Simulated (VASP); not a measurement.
SnAu (Yuanjiangite):

```xyz
4
Lattice="4.3283 0.0000 0.0000 -2.1641 3.7484 0.0000 0.0000 0.0000 5.5630" Properties=species:S:1:pos:R:3 pbc="T T T"
Sn    0.0000    2.4989    1.3908
Sn    2.1641    1.2495    4.1723
Au    0.0000    0.0000    0.0000
Au    0.0000    0.0000    2.7815
```

Base run:

* Program: VASP 6.6.1
* Functional: r2SCAN
* Potentials or basis: VASP PAW PBE potentials, release 64 (Sn_d, Au)
* Cutoff: 520 eV
* k mesh: 12 × 12 × 7
* Occupations: methfessel-paxton, width 0.1 eV
* Spin: no spin polarisation

Its results: pressure 1.9 GPa.

Problem. The run is repeated on the same cell with these changes: functional from r2SCAN to PBEsol. What comes out?

Solution. Pressure -0.1 GPa.

Caveats: the PAW data sets were made with another functional, which shifts forces and pressure a little.

Run times: of two timed runs behind this (inputs of 4 atoms), the shorter needed 46 s of wall time and the longer 3.1 min, on 4 MPI ranks of Intel Xeon 6975P-C (Granite Rapids). The hosts were shared, so the times are rough.
